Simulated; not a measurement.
The system is ScS.

```xyz
2
Lattice="0.0000 2.5830 2.5830 2.5830 0.0000 2.5830 2.5830 2.5830 0.0000" Properties=species:S:1:pos:R:3 pbc="T T T"
Sc    2.5830    2.5830    2.5830
S     0.0000    0.0000    0.0000
```

Base run:

| Property | Result |
| --- | --- |
| Program | unnamed code |
| Functional | PBE |
| Potentials or basis | all-electron LAPW, scalar-relativistic |
| Cutoff | 221 eV (chosen from the basis error) |
| Basis error allowed | 0.001 eV/atom |
| k mesh | 9 × 9 × 9 |
| Occupations | gaussian, width 0.027 eV |
| Spin | no spin polarisation |

Its results: pressure 3.1 GPa.

Question: The run is repeated on the same cell with these changes: functional from PBE to RPBE; occupations from gaussian, width 0.027 eV to fermi-dirac, width 0.05 eV. What comes out?

Answer: Pressure 6.0 GPa.

Run times: of two timed runs behind this, the shorter took 4 s of wall time and the longer 13 s, on one thread of Arm Neoverse V2 or Intel Xeon Platinum 8259CL (Skylake/Cascade Lake). Shared hosts; development build.
